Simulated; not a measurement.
The system is MnBr2.

```
Br Mn
1.0
     3.82000    0.00000    0.00000
    -1.91000    3.30822    0.00000
     0.00000    0.00000    6.19000
Br Mn
2 1
Cartesian
  1.9100 1.1027 4.6425
  0.0000 2.2055 1.5475
  0.0000 0.0000 0.0000
```

Base run:

| Quantity | Value |
| --- | --- |
| Program | unnamed code |
| Functional | LDA |
| Potentials or basis | built-in PAW |
| Cutoff | 420 eV |
| Density cutoff | 1680 eV |
| k mesh | 8 × 8 × 5 |
| Occupations | fermi-dirac, width 0.05 eV |
| Spin | collinear spin, ferromagnetic start |
| Starting moments | [0.0, 0.0, 4.0] μB |

Its results: band gap on the k mesh 1.10 eV, indirect (least direct gap 1.17 eV); pressure -3.5 GPa; net moment 5.00 μB per cell; site moments Br +0.12; Mn +4.38 μB; largest force 0.546 eV/Å.

Problem. The run is repeated on the same cell with these changes: functional from LDA to r2SCAN; cutoff from 420 eV to 500 eV; density cutoff from 1680 eV to 2000 eV. What comes out?

Solution. Band gap on the k mesh 2.52 eV, indirect (least direct gap 2.60 eV); pressure 0.6 GPa; net moment 5.00 μB per cell; site moments Br +0.09; Mn +4.52 μB; largest force 0.236 eV/Å.

r2SCAN gives the wider gap, since meta-GGAs in the generalised Kohn-Sham scheme recover part of the derivative discontinuity.

Caveats: the cell's inner coordinates are idealised or old, which leaves forces on the atoms; the PAW data sets come from PBE, with cores solved anew for the run's functional, which leaves a small shift of forces and pressure; the magnetic or orbital state may not be the lowest (some runs).

Not every run made on this cell is shown here.

Wall-clock times with 3 atoms in the input: LDA band structure, 23 s on one thread of Intel Xeon at 2.3 GHz; r2SCAN band structure, 51 s on 2 threads of AMD EPYC 7R43 (Zen 3). Launch command of the longer: `dft run input.yaml --threads 2 --pin off --max-ram 5632MiB --backend cpu --events-out ev --progress --plain --runs-dir out`. Each time covers all that its run computed. The hosts were shared with other jobs. The program was a development build.
